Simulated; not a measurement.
Crystal: TePtSe.

```
Pt Te Se
1.0
     3.90767    0.00000    0.00000
    -1.95383    3.38414    0.00000
     0.00000    0.00000    5.34241
Pt Te Se
1 1 1
Direct
  0.33333 0.66667 0.99249
  0.00000 0.00000 0.25261
  0.66667 0.33333 0.75490
```

The cell comes from a database or a generator and needn't be the stable form of this composition.

Program: an electronic-structure code. Alike in all runs: task band structure; no spin polarisation; cell as given; k mesh 8 × 8 × 5; smearing fermi-dirac 0.05 eV; basis error allowed 0.002 eV/atom.

**Question.** Order these runs on this cell by their pressure, lowest first.
A. level PBEsol; potentials or basis all-electron LAPW, inner shells corrected to Dirac's equation; cutoff (eV) 273
B. level PBEsol; potentials or basis all-electron LAPW, non-relativistic; cutoff (eV) 272
C. level LDA; potentials or basis all-electron LAPW, scalar-relativistic; cutoff (eV) 273

**Answer.** C (-4.5 GPa), A (-2.4 GPa), B (5.7 GPa).

Caveats: relativity is left out, which matters for the heavier elements (some runs).

Not every run made on this cell is shown here.

Wall-clock times with 3 atoms in the input: LDA band structure, 36 s; PBEsol band structure (2 runs), 44 s each. They ran on 2 threads of Arm Neoverse V2. The times give a sense of scale, and aren't a controlled comparison. The hosts were shared, so the times are rough. The program was a development build.
